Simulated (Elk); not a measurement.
## Cu L3-edge absorption of CuAu

```
CELL_PARAMETERS angstrom
2.85070 0.00000 0.00000
0.00000 2.85070 0.00000
0.00000 0.00000 3.58161
ATOMIC_POSITIONS crystal
Cu 0.50000 0.50000 0.50000
Au 0.00000 0.00000 0.00000
```

Atom numbers follow the list: Cu1, Au2.

The cell is the one relaxed in the Materials Project (mp-522), not relaxed further here; entries there can be hypothetical.

The calculation used DFT, PBE, all-electron APW+lo, Dirac cores, scalar-relativistic bands with second-variational spin-orbit coupling in Elk 11.2.3 with local patches.

The runs use a Γ-centred 12×12×9 k mesh, Fermi–Dirac smearing of 0.272 eV, R·Kmax = 8 on the mean sphere radius, lmax = 10, no spin polarisation; no run of a second program bears this one out, and levels, gaps and moments can depend on Elk's basis and start; Elk's second-variational spin–orbit coupling lacks p1/2 local orbitals, so p splittings of heavy atoms come out low, by 10 to 20 %.

The Cu 2p shell is put among the bands by a local orbital, and Im ε is summed over dipole transitions between independent particles: no core hole and no many-body shifts, Lorentzian width 0.27 eV, then smoothed by a Gaussian of σ = 0.45 eV. The mean is that of the xx, yy and zz components. Energies count from the threshold (the core level to the lowest empty state), 908 eV on the Kohn–Sham scale; measured edges lie higher. Transitions from the deeper spin–orbit partner start 20.2 eV higher and lie outside the range shown. Heights depend on the basis, and the smearing of the occupations adds weight just under the threshold. Peak positions grow less certain, by 1 to 2 eV, past some 12 eV over an onset, and fine ripples come from the finite k mesh.

Intensity scaled to 100 at the maximum of the mean:

| E − threshold (eV) | mean | E ∥ x | E ∥ y | E ∥ z |
| --- | --- | --- | --- | --- |
| -1.4 | 17 | 16 | 16 | 17 |
| -0.4 | 50 | 50 | 50 | 50 |
| 0.6 | 96 | 97 | 97 | 95 |
| 1.6 | 91 | 92 | 92 | 88 |
| 2.6 | 79 | 79 | 79 | 81 |
| 3.6 | 80 | 77 | 77 | 88 |
| 4.6 | 73 | 72 | 72 | 75 |
| 5.5 | 71 | 73 | 73 | 66 |
| 6.5 | 64 | 66 | 66 | 59 |
| 7.5 | 60 | 61 | 61 | 56 |
| 8.5 | 62 | 63 | 63 | 59 |
| 9.5 | 67 | 67 | 67 | 68 |
| 10.5 | 77 | 75 | 75 | 81 |
| 11.5 | 69 | 68 | 68 | 72 |
| 12.5 | 65 | 64 | 64 | 68 |
| 13.5 | 69 | 69 | 69 | 71 |
| 14.5 | 71 | 72 | 72 | 68 |
| 15.5 | 70 | 73 | 73 | 63 |
| 16.5 | 64 | 65 | 65 | 61 |
| 17.5 | 58 | 56 | 56 | 61 |

Q: List the distinct peaks of the mean spectrum (prominence of 5 units or more within this range), on the full energy grid.

A: 1.0 eV (100), 10.5 eV (77), 14.1 eV (71).

Run time: the Elk run behind this (2 atoms in its input) took 16 min of wall time on one thread (processor not recorded). Command: `OMP_NUM_THREADS=1 elk`.
